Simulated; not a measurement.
5 insulators computed with an electronic-structure code: gaps on the r2SCAN cells, dielectric constants (means over directions) by perturbation theory with PBEsol on its own cells. Computed values for non-magnetic cells; some structures come from databases, others from prototypes and may be hypothetical.

```csv
solid,"gap, HSE06 (eV)",ε∞,ε⁰,principal values of ε⁰
MgO (Fm-3m),6.54,3.2,10.4,10/10/10
Al2O3 (corundum),8.11,3.3,10.4,10/10/12
SiO2 (rutile),7.66,3.5,10.9,9/12/12
MgO (NiAs type),6.20,3.3,11.0,11/11/11
TiO2 (anatase),3.64,6.7,50.9,29/62/62
```

(1) How much of each static constant comes from the ions?

(2) Which offers the best trade of gap against dielectric constant, by the product E_g × ε⁰?

(3) How thick may a film of MgO (Fm-3m) be for an equivalent oxide thickness of 1.0 nm (3.9 for amorphous SiO₂)?

## Answers

(1) ε⁰ − ε∞, and its share of ε⁰: MgO (Fm-3m) 7.2 (69 %); Al2O3 (corundum) 7.1 (68 %); SiO2 (rutile) 7.4 (68 %); MgO (NiAs type) 7.7 (70 %); TiO2 (anatase) 44.2 (87 %).

(2) TiO2 (anatase) 185; Al2O3 (corundum) 84; SiO2 (rutile) 83; MgO (NiAs type) 68; MgO (Fm-3m) 68 (eV). TiO2 (anatase) leads; band offsets, defects and phase stability (only zone-centre modes were computed), which decide a real choice, aren't in these numbers.

(3) t = EOT × ε⁰/3.9 = 1.0 × 10.4/3.9 = 2.7 nm.

The meshes of the hybrids are coarse, so their gaps aren't converged to the digits shown.

Timing: 30 timed runs behind this needed 0.81 s to 1.8 min of wall time each (median 16 s), on 2 to 8 threads of various Arm Neoverse and Intel Xeon processors. Among them: PBE band structure (5 runs), 0.81 to 3.1 s each; HSE06 single point (5 runs), 18 to 66 s each. This isn't a like-for-like benchmark. The hosts were shared with other jobs. The program was a development build.
